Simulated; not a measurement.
**ZnS: a jump of Ag**

Aim: the barrier when interstitial Ag hops to an equivalent place in ZnS, in a supercell of 18 host sites with charge +1. The ends are relaxed and joined by a climbing-image nudged elastic band.

Method: DFT PBE, scalar-relativistic, plane waves, PAW.

1 further run of the same task is left out (set aside as unsound or not needed).

### 1 The starting structure

Symmetry: R3m, No. 160, trigonal system. Conventional cell: a = 3.846 Å, b = 3.846 Å, c = 28.348 Å, α = 90.00°, β = 90.00°, γ = 120.00°. Zn (site symmetry 3m) is surrounded by 4 S at 2.36 Å. Around S (site symmetry 3m) lie 4 Zn at 2.36 Å.

Coordinates:

```
Zn S
1.0
     1.92310    1.11030    9.44929
    -1.92310    1.11030    9.44929
     0.00000   -2.22061    9.44929
Zn S
3 3
Cartesian
  0.0000 0.0000 28.3469
  0.0000 0.0000 6.3004
  0.0000 0.0000 12.6015
  0.0000 0.0000 2.3612
  0.0000 0.0000 14.9635
  0.0000 0.0000 8.6582
```

It goes back to an entry of the Materials Project, which need not be the stable form.

This cell was relaxed beforehand with the same method: volume 20.18 Å³/atom, gap on the mesh 2.06 eV.

### 2 Relaxing the first end

The supercell's rows are -1 -1 2; 1 -2 1; 0 0 1 in vectors of the relaxed cell. Atom 19 is the Ag that will move.

Contents of input.yaml:

```yaml
crystal:
  lattice:
    - [0.0, -6.6618213955, 0.0]
    - [5.769306564, -3.3309106977, 0.0]
    - [0.0, -2.2206071318, 9.449287567]
  atoms:
    - { symbol: Zn, position: [0.6667007604, 0.6666666667, 0.9998977187] }
    - { symbol: Zn, position: [0.3333674271, 0.3333333333, 0.9998977187] }
    - { symbol: Zn, position: [3.40938e-05, 1.0, 0.9998977187] }
    - { symbol: Zn, position: [0.4444128216, 0.6666666667, 0.6667615352] }
    - { symbol: Zn, position: [0.1110794883, 0.3333333333, 0.6667615352] }
    - { symbol: Zn, position: [0.7777461549, 0.0, 0.6667615352] }
    - { symbol: Zn, position: [0.2221345805, 0.6666666667, 0.3335962584] }
    - { symbol: Zn, position: [0.8888012472, 0.3333333333, 0.3335962584] }
    - { symbol: Zn, position: [0.5554679139, 1.0, 0.3335962584] }
    - { symbol: S, position: [0.5833715588, 0.6666666667, 0.2498853235] }
    - { symbol: S, position: [0.2500382255, 0.3333333333, 0.2498853235] }
    - { symbol: S, position: [0.9167048922, 0.0, 0.2498853235] }
    - { symbol: S, position: [0.1388135681, 0.6666666667, 0.5835592957] }
    - { symbol: S, position: [0.8054802348, 0.3333333333, 0.5835592957] }
    - { symbol: S, position: [0.4721469014, 0.0, 0.5835592957] }
    - { symbol: S, position: [0.3612407105, 0.6666666667, 0.9162778686] }
    - { symbol: S, position: [0.0279073771, 0.3333333333, 0.9162778686] }
    - { symbol: S, position: [0.6945740438, 1.0, 0.9162778686] }
    - { symbol: Ag, position: [0.3036156248, -0.0267764648, 0.1182765233] }
total_charge: 1
basis:
  ecutwfc: 420
  xc_grid: 2
kpoints:
  mp_grid: { grid: [2, 2, 2], shift: [0.0, 0.0, 0.0] }
hamiltonian:
  xc: pbe
scf:
  occupations: { method: gaussian, width: 0.02 }
output:
  forces: true
  stress: false
  eigenvalues: true
relax:
  adjacent_minimum: "off"
  f_tol: 0.02
  max_steps: 60
```

On the command line:

```
$ dft run input.yaml --threads 4 --pin off --max-ram 10240MiB --backend cpu --events-out ev --progress --plain --runs-dir out
```

Output (excerpt; [...] marks lines left out):

```text
Warning: RAYON_NUM_THREADS=4 ignored (pool sized by the plan → 4); use --threads N
[...]
Pseudopotentials: kind: paw
Pseudopotential: Zn, paw, valence charge 12, recommended cutoff 420 eV (normal), Zn.paw
Pseudopotential: S, paw, valence charge 6, recommended cutoff 420 eV (normal), S.paw
Pseudopotential: Ag, paw, valence charge 19, recommended cutoff 420 eV (normal), Ag.paw
Functional definition: PBE
[...]
Crystal: 19 atoms, lattice volume = 363.175 Å³
Basis set: ecut = 420 eV, 7081 PW (Γ), exchange–correlation on 90×90×144 points (8 copies of the dense FFT grid, shifted against one another)
Bands: 109, of which v1, the nominal top of the filled ones, is band 90 counted from 1 (89 counted from 0)
Symmetry: 1 space group operations
Space group: P1 (ITA 1), of the structure as read, at distance tolerance 7.1e-5 Å
k-points: 8
[...]
SCF iter   1: F=—  HF=-45600.829982 eV  |F-HF|=—  |Δ(HF+E_count)|=         —  Δρ=2.61e-2  dr2=2.04e0  ethr=1.77e-3  ⟨swp⟩=6.1  Hψ=3307  notcnv=0  defer=38
[...]
relax step   1: F+E_penalty+E_count = -45600.15917000 eV  Δ(F+E_penalty+E_count) = +0.000e0 eV  max|allowed force component| = 1.518e0 eV/Å  Δτ_max = 0.0000 Å  (8 SCF iters, dr2 threshold 1.00e-5 eV, accepted)
[...]
relax step   4: F+E_penalty+E_count = -45600.72548289 eV  Δ(F+E_penalty+E_count) = -7.209e-3 eV  max|allowed force component| = 2.108e-2 eV/Å  Δτ_max = 0.0528 Å  (6 SCF iters, dr2 threshold 1.26e-6 eV, accepted)
[...]
relax step   5: F+E_penalty+E_count = -45600.72568910 eV  Δ(F+E_penalty+E_count) = -2.062e-4 eV  max|allowed force component| = 2.179e-3 eV/Å  Δτ_max = 0.0038 Å  (5 SCF iters, accepted)
SCF converged after 5 iterations
Free energy (F): -45600.725689 eV
[...]
E sigma→0 (E₀):  -45600.725689 eV
Fermi energy:    7.380647 eV
[...]
```

### 3 The log goes on: Ag interstitial, charge +1, atoms relaxed

Output, continued (excerpt; [...] marks lines left out):

```text
[...]
--- Forces (eV/Å), atoms counted from 1 ---
  atom   1  Zn    -0.00036589    -0.00026697    -0.00076606
  atom   2  Zn     0.00004638     0.00003872    -0.00115645
  atom   3  Zn     0.00011703    -0.00009474    -0.00047392
  atom   4  Zn    -0.00089382    -0.00010714     0.00117160
  atom   5  Zn     0.00068759     0.00029724     0.00140227
  atom   6  Zn     0.00006082    -0.00029107     0.00087202
  atom   7  Zn    -0.00035623     0.00023201    -0.00081856
  atom   8  Zn     0.00054308     0.00014285    -0.00025593
[...]
--- Band table (eV; the first three rows and the last of 8) ---
[...]
--- Relaxed structure (5 steps of the walk, 5 accepted, 0 SCFs on fresh bases) ---
  F+E_penalty+E_count = -45600.72568910 eV   max|allowed force component| = 2.179e-3 eV/Å
  atoms:
    - { symbol: Zn, position: [0.6926655312619572, 0.6415272829264257, 0.9938206875792582] }
[...]
    - { symbol: Zn, position: [0.5494195596176208, 0.9985258433938856, 0.34111858465112055] }
    - { symbol: S, position: [0.5910597031969606, 0.6564510607189927, 0.25276773140266307] }
    - { symbol: S, position: [0.2489554884353794, 0.3406505246796822, 0.25278984789282033] }
    - { symbol: S, position: [0.9087484296558328, -0.0014471045174472162, 0.25281249346785223] }
    - { symbol: S, position: [0.1378719736707095, 0.6658017115181762, 0.5875170936491461] }
    - { symbol: S, position: [0.8050616212106678, 0.3314322333858621, 0.5875014309208118] }
    - { symbol: S, position: [0.4718565257997674, -0.0013996757654839765, 0.5846272908106855] }
    - { symbol: S, position: [0.3634021111060295, 0.6747316916486608, 0.9118223164589282] }
    - { symbol: S, position: [0.03954802728329759, 0.322488614055585, 0.9118070880589214] }
    - { symbol: S, position: [0.6868179492063095, 0.9986189897649203, 0.9122519325221764] }
    - { symbol: Ag, position: [0.2943727144773154, -0.0014248551587482414, 0.11896684601592078] }
```

Run time: 26 s. Hardware: 4 threads of Arm Neoverse V2, shared host; peak memory 1.2 GiB.

Relaxation path:

```tsv
step	energy from step 1 (eV/cell)	largest force component (eV/Å)
1	0.0000	1.5179
2	-0.4401	0.7614
3	-0.5591	0.1421
4	-0.5663	0.0211
5	-0.5665	0.0022
```

Step 1 is the start.

Largest move: Zn1, 0.17 Å.

### 4 The band, a jump of 3.85 Å

The first end is the relaxed cell above; the second is its image under a symmetry operation of the host.

Contents of input.yaml:

```yaml
crystal:
  lattice:
    - [0.0, -6.6618213955, 0.0]
    - [5.769306564, -3.3309106977, 0.0]
    - [0.0, -2.2206071318, 9.449287567]
  atoms:
    - { symbol: Zn, position: [0.6926146009, 0.6429176259, 0.995299658] }
    - { symbol: Zn, position: [0.3355164615, 0.3570845894, 0.9953451212] }
    - { symbol: Zn, position: [-0.0204964076, 1.0000099231, 0.994992707] }
    - { symbol: Zn, position: [0.4466498492, 0.6676331206, 0.6634608798] }
    - { symbol: Zn, position: [0.1142988375, 0.3323664238, 0.6634416864] }
    - { symbol: Zn, position: [0.778087461, 1.44756e-05, 0.6637777778] }
    - { symbol: Zn, position: [0.2193447839, 0.6707135853, 0.3448803782] }
    - { symbol: Zn, position: [0.8901004919, 0.3291775018, 0.3448614228] }
    - { symbol: Zn, position: [0.5493686293, 0.9999161864, 0.3425975551] }
    - { symbol: S, position: [0.5910087728, 0.6578414037, 0.2542467018] }
    - { symbol: S, position: [0.2489045581, 0.3420408677, 0.2542688183] }
    - { symbol: S, position: [0.9086974993, -5.67615e-05, 0.2542914639] }
    - { symbol: S, position: [0.1378210433, 0.6671920545, 0.5889960641] }
    - { symbol: S, position: [0.8050106909, 0.3328225764, 0.5889804014] }
    - { symbol: S, position: [0.4718055954, -9.3328e-06, 0.5861062613] }
    - { symbol: S, position: [0.3633511808, 0.6761220346, 0.9133012869] }
    - { symbol: S, position: [0.0394970969, 0.3238789571, 0.9132860585] }
    - { symbol: S, position: [0.6867670189, 1.0000093328, 0.913730903] }
    - { symbol: Ag, position: [0.2943217841, -3.45122e-05, 0.1204458165] }
total_charge: 1
basis:
  ecutwfc: 420
  xc_grid: 2
kpoints:
  mp_grid: { grid: [2, 2, 2], shift: [0.0, 0.0, 0.0] }
hamiltonian:
  xc: pbe
scf:
  occupations: { method: gaussian, width: 0.02 }
output:
  forces: true
neb:
  images: 5
  f_tol: 0.05
  max_iterations: 70
  order_check: false
  final_atoms:
    - { symbol: Zn, position: [0.646170259, 0.6666765898, 0.994992707] }
    - { symbol: Zn, position: [0.3592812676, 0.3095842926, 0.995299658] }
    - { symbol: Zn, position: [0.0021831282, 1.0237512561, 0.9953451212] }
    - { symbol: Zn, position: [0.4447541276, 0.6666811422, 0.6637777778] }
    - { symbol: Zn, position: [0.1133165158, 0.3342997873, 0.6634608798] }
    - { symbol: Zn, position: [0.7809655042, -0.0009669095, 0.6634416864] }
    - { symbol: Zn, position: [0.2160352959, 0.6665828531, 0.3425975551] }
    - { symbol: Zn, position: [0.8860114505, 0.337380252, 0.3448803782] }
    - { symbol: Zn, position: [0.5567671585, 0.9958441684, 0.3448614228] }
    - { symbol: S, position: [0.575364166, 0.6666099051, 0.2542914639] }
    - { symbol: S, position: [0.2576754395, 0.3245080704, 0.2542467018] }
    - { symbol: S, position: [0.9155712247, 0.0087075343, 0.2542688183] }
    - { symbol: S, position: [0.1384722621, 0.6666573339, 0.5861062613] }
    - { symbol: S, position: [0.80448771, 0.3338587212, 0.5889960641] }
    - { symbol: S, position: [0.4716773575, -0.0005107569, 0.5889804014] }
    - { symbol: S, position: [0.3534336855, 0.6666759994, 0.913730903] }
    - { symbol: S, position: [0.0300178474, 0.3427887013, 0.9133012869] }
    - { symbol: S, position: [0.7061637636, 0.9905456237, 0.9132860585] }
    - { symbol: Ag, position: [-0.0390115492, 0.6666321545, 0.1204458165] }
```

On the command line:

```
$ dft run input.yaml --threads 4 --pin off --max-ram 10240MiB --backend cpu --events-out ev --progress --plain --runs-dir out
```

Output (excerpt; [...] marks lines left out):

```text
Warning: neb: disabling space-group detection — the band's intermediate images generally break the endpoint symmetry, so no spatial operation reduces the k-mesh or symmetrises the density, except that a semilocal band can use its path's symmetry ahead of convergence; time reversal is [...]
Warning: RAYON_NUM_THREADS=4 ignored (pool sized by the plan → 4); use --threads N
[...]
[... 5 set-up lines as earlier in the session ...]
[...]
parallel-image band execution: 2 concurrent image workers
NEB image 0
Crystal: 19 atoms, lattice volume = 363.175 Å³
Basis set: ecut = 420 eV, 7081 PW (Γ), exchange–correlation on 90×90×144 points (8 copies of the dense FFT grid, shifted against one another)
Bands: 109, of which v1, the nominal top of the filled ones, is band 90 counted from 1 (89 counted from 0)
[... 1 set-up line as earlier in the session ...]
k-points: 8
[...]
SCF iter   1: F=—  HF=-45601.392672 eV  |F-HF|=—  |Δ(HF+E_count)|=         —  Δρ=2.63e-2  dr2=1.99e0  ethr=1.77e-3  ⟨swp⟩=6.2  Hψ=3325  notcnv=0  defer=34
[...]
NSCF: frozen V_eff on 8 k-points
NEB image 6
[...]
NSCF: frozen V_eff on 8 k-points
NEB end point (image 0): max|allowed force component| = 2.169e-3 eV/Å (the criterion of neb.relax_end_points is 1.000e-2)
NEB end point (image 6): max|allowed force component| = 2.169e-3 eV/Å (the criterion of neb.relax_end_points is 1.000e-2)
NEB image 1
[...]
NEB image 2
[...]
SCF iter   8: F=—  HF=-45592.760799 eV  |F-HF|=—  |Δ(HF+E_count)|=   2.98e-5  Δρ=3.25e-5  dr2=6.00e-6  ethr=4.22e-8  ⟨swp⟩=2.0  Hψ=1394  notcnv=0  defer=94
```

### 5 The log goes on: climbing-image band for the jump of Ag by 3.85 Å

Output, continued (excerpt; [...] marks lines left out):

```text
SCF iter   9: F=—  HF=-45592.760808 eV  |F-HF|=—  |Δ(HF+E_count)|=   9.75e-6  Δρ=8.98e-6  dr2=3.94e-7  ethr=3.33e-9  ⟨swp⟩=2.0  Hψ=1466  notcnv=0  defer=94
[...]
NEB image 3
[...]
NEB image 4
[...]
NEB image 5
[...]
SCF iter  10: F=-45599.336441 eV  HF=-45599.336440 eV  |F-HF|=1.02e-7  |Δ(HF+E_count)|=   1.38e-6  Δρ=4.05e-6  dr2=6.24e-8  ethr=5.56e-11  ⟨swp⟩=3.0  Hψ=3316  notcnv=0
[...]
NEB iter   1: max|band force component| = 4.065e1 eV/Å  barrier→ = 14.3394 eV  barrier← = 14.3394 eV  Δτ_max = 0.1992 Å  (71 SCF iters)
[...]
NEB iter   4: max|band force component| = 3.426e0 eV/Å  barrier→ = 1.0737 eV  barrier← = 1.0737 eV  Δτ_max = 0.0788 Å  (43 SCF iters)
[...]
NEB iter   7: max|band force component| = 3.309e-1 eV/Å  barrier→ = 0.6504 eV  barrier← = 0.6504 eV  CI = image 3  Δτ_max = 0.1977 Å  (42 SCF iters)
[...]
    - { symbol: Zn, position: [0.5680582899165851, 0.9846853715351063, 0.33767610032451534] }
    - { symbol: S, position: [0.5852699788702115, 0.6626809124188879, 0.2530514524756774] }
    - { symbol: S, position: [0.23084877202898305, 0.33332469609663007, 0.31674638919379705] }
    - { symbol: S, position: [0.9146298416638232, 0.003937716880844398, 0.2530514385971378] }
    - { symbol: S, position: [0.15288135530188693, 0.6741053178919865, 0.5864824061631673] }
    - { symbol: S, position: [0.7909742569496141, 0.33331214855069535, 0.6104334411448752] }
    - { symbol: S, position: [0.4936745968330487, -0.0074788015070088075, 0.5864816147547285] }
    - { symbol: S, position: [0.3595723359892387, 0.6801750100584838, 0.9199540501340571] }
    - { symbol: S, position: [0.024554631458642617, 0.33331558231316505, 0.8896751493935929] }
    - { symbol: S, position: [0.7064419354435847, 0.9864452091746099, 0.9199551037662258] }
    - { symbol: Ag, position: [0.08118926856856828, 0.33333981924812267, 0.12256683839504869] }
```

Wall time 5.9 min (4 threads of Arm Neoverse V2, shared host); peak memory 1.9 GiB.

### 6 The band, image by image

Images 0 and 6 are the ends. Energies count from image 0; the path length is the program's own measure over all atoms.

```tsv
image	path (Å)	energy (eV)	Ag19 x y z (Å)	band force (eV/Å)
0	0.000	0.0000	0.00 -2.23 1.14	-
1	0.801	0.2813	0.51 -2.20 1.12	0.004
2	1.603	0.4851	1.18 -2.02 1.14	0.012
3*	2.404	0.5568	1.92 -1.92 1.16	0.027
4	3.206	0.4851	2.67 -2.02 1.14	0.012
5	4.007	0.2814	3.33 -2.20 1.12	0.004
6	4.808	0.0000	3.85 -2.23 1.14	-
```

The star marks the climbing image.

image, energy (eV) and a bar:
```
        0      0.000 
        1      0.281 ###############
        2      0.485 ##########################
        3      0.557 ##############################
        4      0.485 ##########################
        5      0.281 ###############
        6      0.000
```

How the highest energy settled:

```tsv
iteration	highest image above image 0 (eV)	largest band force (eV/Å)
1	14.3394	40.645
3	2.1643	7.916
5	0.7538	1.398
7	0.6504	0.331
9	0.6335	0.446
11	0.5812	0.115
13	0.5605	0.072
14	0.5568	0.027
```

Positions of all images (Å):

```xyz
19
Lattice="0.000 -6.662 0.000 5.769 -3.331 0.000 0.000 -2.221 9.449" Properties=species:S:1:pos:R:3 pbc="T T T" image=0 dE=0.0000
Zn    3.709   -8.966    9.405
Zn    2.060   -5.635    9.405
Zn    5.769   -5.404    9.402
Zn    3.852   -6.673    6.269
Zn    1.918   -3.342    6.269
Zn    0.000   -6.658    6.272
Zn    3.870   -4.461    3.259
Zn    1.899   -7.792    3.259
Zn    5.769   -7.751    3.237
S     3.795   -6.693    2.402
S     1.973   -3.362    2.403
S     0.000   -6.618    2.403
S     3.849   -4.448    5.566
S     1.920   -7.779    5.565
S     0.000   -4.445    5.538
S     3.901   -6.701    8.630
S     1.869   -3.370    8.630
S     5.769   -9.935    8.634
Ag    0.000   -2.228    1.138
19
Lattice="0.000 -6.662 0.000 5.769 -3.331 0.000 0.000 -2.221 9.449" Properties=species:S:1:pos:R:3 pbc="T T T" image=1 dE=0.2813
Zn    3.768   -8.917    9.494
Zn    2.049   -5.610    8.935
Zn    5.768   -5.402    9.458
Zn    3.867   -6.700    6.314
Zn    1.894   -3.350    6.149
Zn   -0.077   -6.702    6.286
Zn    3.913   -4.492    3.216
Zn    1.967   -7.738    3.344
Zn    5.760   -7.770    3.263
S     3.847   -6.689    2.389
S     1.971   -3.363    2.675
S     0.015   -6.638    2.419
S     3.829   -4.504    5.549
S     1.901   -7.749    5.641
S    -0.040   -4.497    5.569
S     3.958   -6.706    8.668
S     1.922   -3.284    8.556
S     5.739   -9.947    8.641
Ag    0.512   -2.204    1.122
19
Lattice="0.000 -6.662 0.000 5.769 -3.331 0.000 0.000 -2.221 9.449" Properties=species:S:1:pos:R:3 pbc="T T T" image=2 dE=0.4851
Zn    3.804   -8.907    9.495
Zn    2.018   -5.653    8.711
Zn    5.757   -5.443    9.457
Zn    3.908   -6.715    6.342
Zn    1.897   -3.379    6.018
Zn   -0.103   -6.724    6.323
Zn    3.926   -4.505    3.184
Zn    1.986   -7.637    3.452
Zn    5.704   -7.796    3.238
S     3.839   -6.689    2.382
S     1.936   -3.367    2.908
S     0.009   -6.658    2.410
S     3.851   -4.542    5.537
S     1.907   -7.738    5.714
S    -0.053   -4.541    5.562
S     3.965   -6.715    8.684
S     1.944   -3.255    8.473
S     5.727   -9.973    8.662
Ag    1.180   -2.021    1.138
19
Lattice="0.000 -6.662 0.000 5.769 -3.331 0.000 0.000 -2.221 9.449" Properties=species:S:1:pos:R:3 pbc="T T T" image=3 dE=0.5568
Zn    3.825   -8.882    9.469
Zn    1.923   -5.673    8.633
Zn    5.791   -5.551    9.469
Zn    3.951   -6.730    6.363
Zn    1.923   -3.395    5.899
Zn   -0.105   -6.730    6.363
Zn    3.934   -4.483    3.191
Zn    1.923   -7.536    3.532
Zn    5.681   -7.814    3.191
S     3.823   -6.668    2.391
S     1.923   -3.352    2.993
S     0.023   -6.668    2.391
S     3.889   -4.566    5.542
S     1.923   -7.735    5.768
S    -0.043   -4.566    5.542
S     3.924   -6.704    8.693
S     1.923   -3.249    8.407
S     5.691  -10.035    8.693
Ag    1.923   -1.923    1.158
19
Lattice="0.000 -6.662 0.000 5.769 -3.331 0.000 0.000 -2.221 9.449" Properties=species:S:1:pos:R:3 pbc="T T T" image=4 dE=0.4851
Zn    3.858   -8.774    9.457
Zn    1.828   -5.653    8.711
Zn    5.811   -5.577    9.495
Zn    3.949   -6.724    6.323
Zn    1.949   -3.379    6.018
Zn   -0.062   -6.715    6.342
Zn    3.911   -4.465    3.238
Zn    1.859   -7.637    3.452
Zn    5.689   -7.836    3.184
S     3.837   -6.658    2.410
S     1.910   -3.367    2.907
S     0.007   -6.689    2.382
S     3.899   -4.541    5.562
S     1.939   -7.738    5.714
S    -0.005   -4.542    5.537
S     3.888   -6.642    8.662
S     1.902   -3.255    8.473
S     5.650  -10.046    8.684
Ag    2.666   -2.021    1.138
19
Lattice="0.000 -6.662 0.000 5.769 -3.331 0.000 0.000 -2.221 9.449" Properties=species:S:1:pos:R:3 pbc="T T T" image=5 dE=0.2814
Zn    3.848   -8.733    9.458
Zn    1.797   -5.610    8.935
Zn    5.847   -5.586    9.494
Zn    3.923   -6.702    6.286
Zn    1.952   -3.350    6.149
Zn   -0.021   -6.700    6.314
Zn    3.855   -4.439    3.263
Zn    1.879   -7.738    3.344
Zn    5.702   -7.823    3.216
S     3.831   -6.638    2.419
S     1.875   -3.363    2.675
S    -0.001   -6.689    2.389
S     3.886   -4.497    5.569
S     1.945   -7.749    5.641
S     0.017   -4.504    5.549
S     3.876   -6.616    8.641
S     1.924   -3.284    8.556
S     5.657  -10.037    8.668
Ag    3.334   -2.204    1.122
19
Lattice="0.000 -6.662 0.000 5.769 -3.331 0.000 0.000 -2.221 9.449" Properties=species:S:1:pos:R:3 pbc="T T T" image=6 dE=0.0000
Zn    3.846   -8.735    9.402
Zn    1.786   -5.635    9.405
Zn    5.906   -5.635    9.405
Zn    3.846   -6.658    6.272
Zn    1.929   -3.342    6.269
Zn   -0.006   -6.673    6.269
Zn    3.846   -4.420    3.237
Zn    1.946   -7.792    3.259
Zn    5.745   -7.792    3.259
S     3.846   -6.618    2.403
S     1.872   -3.362    2.402
S     0.050   -6.693    2.403
S     3.846   -4.445    5.538
S     1.926   -7.779    5.566
S    -0.003   -4.448    5.565
S     3.846   -6.604    8.634
S     1.978   -3.370    8.630
S     5.715  -10.032    8.630
Ag    3.846   -2.228    1.138
```

### 7 Summary of results

| quantity | value |
| --- | --- |
| barrier forwards | 0.56 eV |
| barrier backwards | 0.56 eV |
| second end relative to first | 0.000 eV |
| highest image | 3 of 0 to 6, climbing |
| band iterations | 14 |
| neighbours of Ag at the start; at the top | 3 S at 2.60 Å, 1 Zn at 2.65 Å, 2 Zn at 2.66 Å, 3 S at 2.91 Å; 1 S at 2.33 Å, 1 S at 2.38 Å, 1 Zn at 2.50 Å, 1 Zn at 2.60 Å, 2 Zn at 2.93 Å, 2 S at 2.97 Å |

Along this path the system climbs 0.56 eV from the first end (22 kT at 300 K); with a typical attempt rate of 10^13 per second that is roughly 10^4 events a second. Both ends agree in energy to 1 meV. The input switches the test of curvatures off, so the top was not shown to be a first-order saddle. The small cell leaves errors of about a tenth of an eV.
